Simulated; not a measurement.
Theory: DFT PBE, scalar-relativistic, plane waves, PAW. All cells share a 420 eV cutoff and Γ-centred k meshes spaced at most about 0.3 Å⁻¹ (about 0.25 or finer for metals, 2π included). No spin polarisation.

All energies are static (0 K, no zero-point motion).

Compare these two cells of SrAlGeH, each relaxed at this level.

1.

```xyz
8
Lattice="4.1524 0.0000 0.0000 0.0000 4.1524 0.0000 0.0000 0.0000 9.1535" Properties=species:S:1:pos:R:3 pbc="T T T"
Sr    2.0762    0.0000    1.3473
Sr    0.0000    2.0762    7.8061
Al    2.0762    2.0762    4.5767
Al    0.0000    0.0000    4.5767
Ge    2.0762    0.0000    6.1739
Ge    0.0000    2.0762    2.9796
H     2.0762    2.0762    0.0000
H     0.0000    0.0000    0.0000
```

2.

```xyz
4
Lattice="4.2701 0.0000 0.0000 -2.1351 3.6980 0.0000 0.0000 0.0000 4.9734" Properties=species:S:1:pos:R:3 pbc="T T T"
Sr    0.0000    2.4653    0.0108
Al    0.0000    0.0000    2.2793
Ge    2.1351    1.2327    2.7953
H     0.0000    0.0000    0.5306
```

**Question.** Which is lower in energy, and by how much?

**Answer.** Cell 2 is lower, by 29 meV/atom. Cell 1 has space group P4/nmm (No. 129), 19.7 Å³/atom and no gap on its mesh; cell 2 has space group P3m1 (No. 156), 19.6 Å³/atom and a gap of 0.72 eV. Counting Ge or H atoms around Al and Sr (for each partner element, those within 1.25 times its shortest distance or 1.15 times the sum of covalent radii, where it is the nearest in units of that sum or under 1.3), cell 1 has Sr 8, Al 4 and cell 2 has Sr 9, Al 4. In cell 1, Sr is surrounded by 4 H at 2.48 Å and 4 Ge at 3.36 Å; around Al lie 4 Ge at 2.62 Å and 4 Al at 2.94 Å; Ge is surrounded by 4 Al at 2.62 Å and 4 Sr at 3.36 Å; around H lie 4 Sr at 2.48 Å and 4 H at 2.94 Å. In cell 2, around Sr lie 3 H at 2.52 Å, 3 Ge at 3.30 Å, 3 Al at 3.35 Å, 3 Al at 3.66 Å and 3 Ge at 3.72 Å; Al has 1 H at 1.75 Å, 3 Ge at 2.52 Å, 1 H at 3.22 Å and 3 Sr at 3.35 Å; Ge is surrounded by 3 Al at 2.52 Å and 3 Sr at 3.30 Å; H has 1 Al at 1.75 Å and 3 Sr at 2.52 Å. Origin: cell 1, invented; cell 2, reached from a Materials Project cell. Checks on cell 2: no imaginary mode on a 2×2×2 q mesh.

For metals, differences of a few meV/atom aren't resolved. Kohn–Sham gaps at this level usually fall short of measured ones. With hydrogen, zero-point motion can shift such differences by 10 meV/atom or more. Cells relaxed within their symmetry can be saddle points.
